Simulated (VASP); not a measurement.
**KCaF3 in VASP: one cell, several levels of theory**

KCaF3 (database structure) is computed at one geometry. Runs: PBE, r2SCAN. The results are then set beside those of the unnamed code for the same cell.

Program: VASP 6.6.1. PAW datasets, plane waves. No spin polarisation and no zero-point or thermal motion.

**1. The structure to begin with**

The cell comes from an earlier relaxation with r2SCAN in another program.

The symmetry is Pm-3m (No. 221, cubic); a = 4.416 Å in the conventional setting, 17.22 Å³ an atom. K has 12 F at 3.12 Å; Ca has 6 F at 2.21 Å; F has 2 Ca at 2.21 Å and 4 K at 3.12 Å.

As a file:

```xyz
5
Lattice="4.4160 0.0000 0.0000 0.0000 4.4160 0.0000 0.0000 0.0000 4.4160" Properties=species:S:1:pos:R:3 pbc="T T T"
K     2.2080    2.2080    2.2080
Ca    0.0000    0.0000    0.0000
F     0.0000    2.2080    0.0000
F     0.0000    0.0000    2.2080
F     2.2080    0.0000    0.0000
```

**2. Single point with PBE**

Contents of INCAR:

```
ENCUT = 520.000000
SIGMA = 0.020000
EDIFF = 1.00e-07
GGA = PE
PREC = Accurate
IBRION = -1
ISIF = 2
ISMEAR = -1
NBANDS = 28
NELM = 120
NSW = 0
LASPH = .TRUE.
LCHARG = .FALSE.
LWAVE = .FALSE.
LREAL = .FALSE.
```

Contents of KPOINTS:

```
KPOINTS created by Atomic Simulation Environment
0
Gamma
6 6 6
0 0 0
```

Contents of KPOINTS_OPT:

```
special points
4
Reciprocal
0.0000000000 0.0000000000 0.0000000000 1
0.0000000000 0.5000000000 0.0000000000 1
0.5000000000 0.5000000000 0.0000000000 1
0.5000000000 0.5000000000 0.5000000000 1
```

Contents of POSCAR:

```
K  Ca F
 1.0000000000000000
     4.4160245713319313    0.0000000000000000    0.0000000000000000
     0.0000000000000000    4.4160245713319313    0.0000000000000000
     0.0000000000000000    0.0000000000000000    4.4160245713319313
 K   Ca  F
   1   1   3
Cartesian
  2.2080122856659656  2.2080122856659656  2.2080122856659656
 -0.0000000000000000 -0.0000000000000000  0.0000000000000000
  0.0000000000000000  2.2080122856659656  0.0000000000000000
  0.0000000000000000 -0.0000000000000000  2.2080122856659656
  2.2080122856659656  0.0000000000000000  0.0000000000000000
```

Potentials: the recommended PBE PAW datasets, 40 valence electrons in the neutral cell.

Launch:

```bash
mpirun -np 1 vasp_std
```

Printed to the terminal (iteration lines stand in OSZICAR):

```text
POSCAR found type information on POSCAR K CaF
 POSCAR found :  3 types and       5 ions
 LDA part: xc-table for (Slater+PW92), standard interpolation
 POSCAR, INCAR and KPOINTS ok, starting setup
 FFT: planning ... GRIDC
 FFT: planning ... GRID_SOFT
 FFT: planning ... GRID
 WAVECAR not read
 entering main loop
 Start KPOINTS_OPT (optional k-point list driver)
k-point batch [1-4\4]
```

OSZICAR:

```text
N       E                     dE             d eps       ncg     rms          rms(c)
DAV:   1     0.370144729813E+03    0.37014E+03   -0.21368E+04  1120   0.139E+03
DAV:   2    -0.448048656599E+01   -0.37463E+03   -0.36434E+03  1348   0.391E+02
DAV:   3    -0.267216616124E+02   -0.22241E+02   -0.22162E+02  1408   0.974E+01
DAV:   4    -0.284506229964E+02   -0.17290E+01   -0.17262E+01  2028   0.159E+01
DAV:   5    -0.284598041888E+02   -0.91812E-02   -0.91807E-02  1400   0.143E+00    0.100E+01
DAV:   6    -0.257469643681E+02    0.27128E+01   -0.10983E+01  1256   0.187E+01    0.391E+00
DAV:   7    -0.256424579862E+02    0.10451E+00   -0.51246E-01  1756   0.479E+00    0.234E+00
DAV:   8    -0.255674122144E+02    0.75046E-01   -0.20759E-01  1472   0.388E+00    0.460E-01
DAV:   9    -0.255669277175E+02    0.48450E-03   -0.45787E-02  1680   0.140E+00    0.246E-01
DAV:  10    -0.255670161656E+02   -0.88448E-04   -0.55497E-03  1520   0.469E-01    0.945E-02
DAV:  11    -0.255670290827E+02   -0.12917E-04   -0.25024E-04  1576   0.126E-01    0.392E-02
DAV:  12    -0.255670556957E+02   -0.26613E-04   -0.51759E-05  1528   0.464E-02    0.612E-03
DAV:  13    -0.255670563669E+02   -0.67119E-06   -0.33782E-06  1540   0.134E-02    0.489E-03
DAV:  14    -0.255670558656E+02    0.50132E-06   -0.15272E-06  1340   0.771E-03    0.442E-04
DAV:  15    -0.255670558322E+02    0.33413E-07   -0.54711E-08  1148   0.175E-03
   1 F= -.25567056E+02 E0= -.25567056E+02  d E =-.184601E-13
       N       E                     dE             ncg
DAV:   1     0.761197375116E+03   -0.36698E+04      224
DAV:   2    -0.745691561529E+03   -0.15069E+04      272
DAV:   3    -0.837732052316E+03   -0.92040E+02      296
DAV:   4    -0.843377401726E+03   -0.56453E+01      400
DAV:   5    -0.843409676642E+03   -0.32275E-01      280
DAV:   6    -0.843410192900E+03   -0.51626E-03      336
DAV:   7    -0.843410202089E+03   -0.91888E-05      304
DAV:   8    -0.843410202384E+03   -0.29457E-06      344
DAV:   9    -0.843410202390E+03   -0.68337E-08      224
```

The lines after F= are the extra pass for the points of KPOINTS_OPT, at fixed density; their E is not a total energy.

OUTCAR, selected sections:

```text
k-points           NKPTS =     20   k-points in BZ     NKDIM =     20   number of bands    NBANDS=     28

   NELECT =      40.0000    total number of electrons

   dimension x,y,z NGX =    36 NGY =   36 NGZ =   36
   dimension x,y,z NGXF=    72 NGYF=   72 NGZF=   72

  energy-cutoff  :      520.00
  volume of cell :       86.12
      direct lattice vectors                 reciprocal lattice vectors
     4.416024571  0.000000000  0.000000000     0.226448015  0.000000000  0.000000000
     0.000000000  4.416024571  0.000000000     0.000000000  0.226448015  0.000000000
     0.000000000  0.000000000  4.416024571     0.000000000  0.000000000  0.226448015

 k-points in reciprocal lattice and weights: KPOINTS created by Atomic Simulation Env
   0.00000000  0.00000000  0.00000000       0.005
   0.16666667  0.00000000  0.00000000       0.028
   0.33333333  0.00000000  0.00000000       0.028
   0.50000000  0.00000000  0.00000000       0.014
   0.16666667  0.16666667  0.00000000       0.056
   0.33333333  0.16666667  0.00000000       0.111
   0.50000000  0.16666667  0.00000000       0.056
   0.33333333  0.33333333  0.00000000       0.056
[... 12 more k-points ...]

 E-fermi :  -1.8627

 k-point     1 :       0.0000    0.0000    0.0000
  band No.  band energies     occupation
      1     -37.6739      2.00000
      2     -29.0537      2.00000
      3     -21.6864      2.00000
      4     -21.5758      2.00000
      5     -21.5758      2.00000
      6     -18.8545      2.00000
      7     -18.8545      2.00000
      8     -18.8545      2.00000
      9     -12.5102      2.00000
     10     -12.5102      2.00000
     11     -12.5102      2.00000
     12      -3.3159      2.00000
     13      -3.3159      2.00000
     14      -3.3159      2.00000
     15      -2.8494      2.00000
     16      -2.8494      2.00000
     17      -2.8494      2.00000
     18      -2.5908      2.00000
     19      -2.5908      2.00000
     20      -2.5908      2.00000
     21       3.8870      0.00000
     22       6.5998      0.00000
     23       6.5998      0.00000
     24       6.5998      0.00000
     25       6.7466      0.00000
     26       6.7466      0.00000
     27       9.0048      0.00000
     28       9.0048      0.00000

 k-point     2 :       0.1667    0.0000    0.0000
  band No.  band energies     occupation
      1     -37.6723      2.00000
      2     -29.0527      2.00000
      3     -21.7709      2.00000
      4     -21.6363      2.00000
      5     -21.5749      2.00000
      6     -18.8530      2.00000
      7     -18.8530      2.00000
      8     -18.6365      2.00000
      9     -12.5156      2.00000
     10     -12.5081      2.00000
     11     -12.5081      2.00000
     12      -3.4192      2.00000
     13      -3.3046      2.00000
     14      -3.3046      2.00000
     15      -2.8947      2.00000
     16      -2.8947      2.00000
     17      -2.8833      2.00000
     18      -2.8442      2.00000
     19      -2.6134      2.00000
     20      -2.6134      2.00000
     21       4.2496      0.00000
     22       6.6837      0.00000
     23       6.7834      0.00000
     24       6.7834      0.00000
     25       6.9037      0.00000
     26       6.9333      0.00000
     27       8.9612      0.00000
     28       9.2815      0.00000

 k-point     3 :       0.3333    0.0000    0.0000
  band No.  band energies     occupation
      1     -37.6692      2.00000
      2     -29.0506      2.00000
      3     -21.9973      2.00000
      4     -21.6544      2.00000
      5     -21.5736      2.00000
      6     -18.8500      2.00000
      7     -18.8500      2.00000
      8     -18.2398      2.00000
      9     -12.5264      2.00000
     10     -12.5037      2.00000
     11     -12.5037      2.00000
     12      -3.7330      2.00000
     13      -3.2650      2.00000
     14      -3.2650      2.00000
     15      -3.2009      2.00000
     16      -3.0105      2.00000
     17      -3.0105      2.00000
     18      -2.9497      2.00000
     19      -2.6481      2.00000
     20      -2.6481      2.00000
     21       5.1550      0.00000
     22       6.8789      0.00000
     23       7.0307      0.00000
     24       7.2030      0.00000
     25       7.2030      0.00000
     26       7.3612      0.00000
     27       8.8301      0.00000
     28       9.2170      0.00000

 k-point     4 :       0.5000    0.0000    0.0000
  band No.  band energies     occupation
      1     -37.6676      2.00000
      2     -29.0496      2.00000
      3     -22.1006      2.00000
      4     -21.6581      2.00000
      5     -21.5735      2.00000
      6     -18.8486      2.00000
      7     -18.8486      2.00000
      8     -18.0541      2.00000
      9     -12.5318      2.00000
     10     -12.5015      2.00000
     11     -12.5015      2.00000
     12      -3.9440      2.00000
     13      -3.3085      2.00000
     14      -3.2164      2.00000
     15      -3.2164      2.00000
     16      -3.0998      2.00000
     17      -3.0998      2.00000
     18      -2.9821      2.00000
     19      -2.6616      2.00000
     20      -2.6616      2.00000
     21       5.9794      0.00000
     22       6.6626      0.00000
     23       6.9967      0.00000
     24       7.4641      0.00000
     25       7.4641      0.00000
     26       7.6281      0.00000
     27       8.7176      0.00000
     28       8.9894      0.00000

 k-point     5 :       0.1667    0.1667    0.0000
  band No.  band energies     occupation
      1     -37.6708      2.00000
      2     -29.0517      2.00000
      3     -21.7926      2.00000
      4     -21.7308      2.00000
      5     -21.6024      2.00000
      6     -18.8516      2.00000
      7     -18.6381      2.00000
      8     -18.6323      2.00000
      9     -12.5201      2.00000
     10     -12.5102      2.00000
     11     -12.5057      2.00000
     12      -3.4878      2.00000
     13      -3.3409      2.00000
     14      -3.2940      2.00000
     15      -3.0752      2.00000
     16      -2.9320      2.00000
     17      -2.8884      2.00000
     18      -2.8371      2.00000
     19      -2.7382      2.00000
     20      -2.6432      2.00000
     21       4.5851      0.00000
     22       6.7614      0.00000
     23       6.9431      0.00000
     24       6.9486      0.00000
     25       7.0816      0.00000
     26       7.0986      0.00000
     27       9.0560      0.00000
     28       9.4063      0.00000

[... the tables of k-points 6 to 20 left out ...]

  Total        1.2699465      1.2699465      1.2699465     -0.0000000      0.0000000     -0.0000000
  in kB       23.6266177     23.6266177     23.6266177     -0.0000000      0.0000000     -0.0000000
  external PRESSURE =      23.6266177 kB  Pullay stress =       0.0000000 kB

 POSITION                                       TOTAL-FORCE (eV/Angst)
 -----------------------------------------------------------------------------------
      2.20801      2.20801      2.20801         0.000000      0.000000      0.000000
      0.00000      0.00000      0.00000         0.000000      0.000000      0.000000
      0.00000      2.20801      0.00000         0.000000      0.000000      0.000000
      0.00000      0.00000      2.20801         0.000000      0.000000      0.000000
      2.20801      0.00000      0.00000         0.000000      0.000000      0.000000
 -----------------------------------------------------------------------------------
    total drift:                                0.000000      0.000000     -0.000000

  FREE ENERGIE OF THE ION-ELECTRON SYSTEM (eV)
  ---------------------------------------------------
  free  energy   TOTEN  =       -25.5670558322 eV

  energy  without entropy=      -25.5670558322  energy(sigma->0) =      -25.56705583
```

Hardware: 1 MPI rank of Intel Xeon Platinum 8488C, shared host.

The levels at the points of KPOINTS_OPT are read from vasprun.xml.

Band energies at the special points (eV, zero at the top of v, the last band that the electrons fill by count):

```csv
point,v−1,v,c,c+1
Γ,-0.14,-0.14,6.33,9.05
X,-0.21,-0.21,8.43,9.11
M,-0.42,-0.01,9.42,9.67
R,0.00,0.00,9.86,9.86
```

PBE gives an indirect gap of 6.33 eV, from R to Γ; the least direct gap is 6.48 eV. Pressure: 2.36 GPa; the forces vanish within 0.01 eV/Å.

[end of part 1 of 2]

Wall time of the runs with 5 atoms in the input: PBE single point, 44 s; r2SCAN single point, 2.2 min. They ran on one MPI rank of Intel Xeon Platinum 8488C. This isn't a like-for-like benchmark. The machines were shared, so the times are rough.
